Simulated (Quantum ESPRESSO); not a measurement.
# GaP in Quantum ESPRESSO: the effect of exact exchange

The system is GaP.

```
Ga P
1.0
     3.84172    0.00000    0.00000
    -1.92086    3.32703    0.00000
     0.00000    0.00000    6.33293
Ga P
2 2
Direct
  0.33333 0.66667 0.00005
  0.66667 0.33333 0.50005
  0.33333 0.66667 0.37395
  0.66667 0.33333 0.87395
```

Measurements of this composition are mostly on another form, of space group No. 216.

Alike in all runs:

* Program: Quantum ESPRESSO 7.5
* Task: single point
* Functional: PBE0
* Potentials or basis: SG15 PBE 1.2
* Cutoff: 1197 eV
* Density cutoff: 4789 eV
* k mesh: 4 × 4 × 1
* Occupations: fixed
* Spin: no spin polarisation

Task: One run gave: gap on the mesh 2.15 eV. Which exact exchange did it use?
A. 0.25
B. 0.5
C. 0.15
D. 0.05
E. 0.1

Result: C.

```csv
exact exchange,gap on the mesh (eV)
0.05,1.61
0.1,1.88
0.15,2.15
0.25,2.70
0.35,3.27
0.5,4.16
```

Caveats: all runs use coarse meshes; the mesh is coarse for exact exchange, which widens gaps; an odd mesh through Γ misses points on the zone boundary, where band edges often lie.

Cost: 6 timed runs behind this (PBE0 single point; inputs of 4 atoms) took 83 s to 2.5 min of wall time each (median 1.8 min), on 2 MPI ranks of Arm Neoverse V2. Launch command of the longest: `OMP_NUM_THREADS=1 mpirun -n 2 pw.x -in pw.in > pw.out`. The hosts were shared, so the times are rough.
